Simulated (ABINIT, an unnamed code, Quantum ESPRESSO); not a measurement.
# PBEsol against LDA over 10 crystals

Computed equilibrium volume (Å³/atom) at each level. Volumes are each level's own minimum, from an equation of state or a relaxation of the cell. Among the elements in a form other than the usual one at room conditions: Tc, Sn. Space groups are those of the starting cells. Not every cell is the stable form of its formula. Spin polarisation and spin-orbit coupling are off unless named.

- PBEsol: unnamed code (all-electron LAPW, scalar-relativistic) for Tc, CuS, MgAu, CsBr, TiH, SrCd, BePd; ABINIT (PseudoDojo NC SR PBEsol v0.4.1 standard) for SrC2, ZrS2; Quantum ESPRESSO (GBRV 1.5 PBEsol) for Sn; cutoffs 898 to 1116 eV for plane waves; k meshes of 144 to 1728 points
- LDA: unnamed code (all-electron LAPW, scalar-relativistic) for Tc, CuS, MgAu, CsBr, TiH, SrCd, BePd; ABINIT (PseudoDojo NC SR LDA v0.4.1 standard) for SrC2; ABINIT (JTH PAW LDA v2.0) for ZrS2; Quantum ESPRESSO (JTH 2.0 LDA) for Sn; cutoffs 544 to 1116 eV for plane waves; k meshes of 216 to 1728 points

| crystal | PBEsol | LDA |
| --- | --- | --- |
| Tc (Fm-3m) | 14.070 | 13.836 |
| CuS (Fm-3m) | 13.850 | 13.440 |
| SrC2 (I4/mmm, 3 atoms) | 18.449 | 17.760 |
| ZrS2 (P-3m1, 3 atoms) | 22.413 | 21.206 |
| Sn (Im-3m) | 25.961 | 25.621 |
| MgAu (Pm-3m) | 17.351 | 16.743 |
| CsBr (Fm-3m) | 46.571 | 43.344 |
| TiH (Fm-3m) | 8.902 | 8.641 |
| SrCd (Pm-3m) | 31.747 | 29.998 |
| BePd (Pm-3m) | 10.944 | 10.655 |

Task: How do the values move from PBEsol?

Result: LDA lies below PBEsol in 10 of 10 crystals, with a median shift of -3.2 % (-6.9 % for CsBr to -1.3 % for Sn). The figures use the values as printed. Spin-orbit coupling, where left out, moves volumes and moduli of the heaviest elements a little. Meshes of this size aren't converged for the metals. LDA stands for any of its common fits to the electron gas. Columns can differ in potentials, cutoffs, meshes, task and smearing within a row, which adds scatter of its own. Where several set-ups ran one level, the entry is one near their median; a run lay far from it for Sn.

Cost: LDA cell relaxation in the unnamed code (6 runs), 9.9 to 38 s each on one thread; LDA equation of state in the unnamed code (2 atoms), 51 s on one thread. The times give a sense of scale. The hosts were shared, so the times are rough. The unnamed code was a development build. Quantum ESPRESSO was version 7.5.
